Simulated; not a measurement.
Runs of the program on EuNiGe3. It takes space group I4mm (No. 107, tetragonal). The conventional cell has a = 4.332 Å, b = 4.332 Å, c = 9.813 Å, α = 90.00°, β = 90.00°, γ = 90.00°. Eu (site symmetry 4mm) has 12 Ge at 3.17 to 3.30 Å and 5 Ni at 3.38 to 3.42 Å as nearest neighbours. Around Ge (site symmetry 4mm) lie 1 Ni at 2.33 Å. Around Ge (site symmetry 2mm) lie 2 Ni at 2.37 Å and 2 Ge at 2.70 Å. Ni (site symmetry 4mm) has 5 Ge at 2.33 to 2.37 Å as nearest neighbours. The cell is a database's computed one.

```csv
spin,k mesh,gap on the mesh (eV),pressure (GPa),moment (μB),largest force (eV/Å)
"collinear, ferromagnetic start",9 × 9 × 9,none,-2.7,6.75,0.17
"collinear, antiferromagnetic start",9 × 9 × 9,none,-2.7,6.75,0.17
off,9 × 9 × 9,none,(a),-,0.28
"collinear, random start",9 × 9 × 9,none,-2.7,6.75,0.17
"non-collinear, random start",6 × 6 × 6,none,-2.7,6.78,0.22
"collinear, ferrimagnetic start",9 × 9 × 9,none,-2.7,6.75,0.17
```

Alike in all rows: task single point; level PBEsol; potentials or basis built-in PAW; cell as given; cutoff (eV) 420; smearing fermi-dirac 0.05 eV.

Estimate the missing entries.

(a) -5.5.

Caveats: without U or exact exchange the f levels are misplaced, which can close gaps and shift moments and volumes; the PAW data sets come from PBE, with cores solved anew for the run's functional, which leaves a small shift of forces and pressure; spin-orbit coupling is left out, which moves the levels of the heavy elements (some runs).

A k mesh can miss the band edges, and the runs leave out spin-orbit coupling on Eu, Ge.

A gap of «none» marks a metal or a gap under the smearing width.

Timing: 6 timed runs behind this (PBEsol single point; inputs of 5 atoms) took 11 to 41 s of wall time each (median 36 s), on 2 threads of Intel Xeon 6975P-C (Granite Rapids). Launch command: `dft run input.yaml --threads 2 --pin off --max-ram 5632MiB --backend cpu --events-out ev --progress --plain --runs-dir out`. The hosts were shared, and the program was a development build.
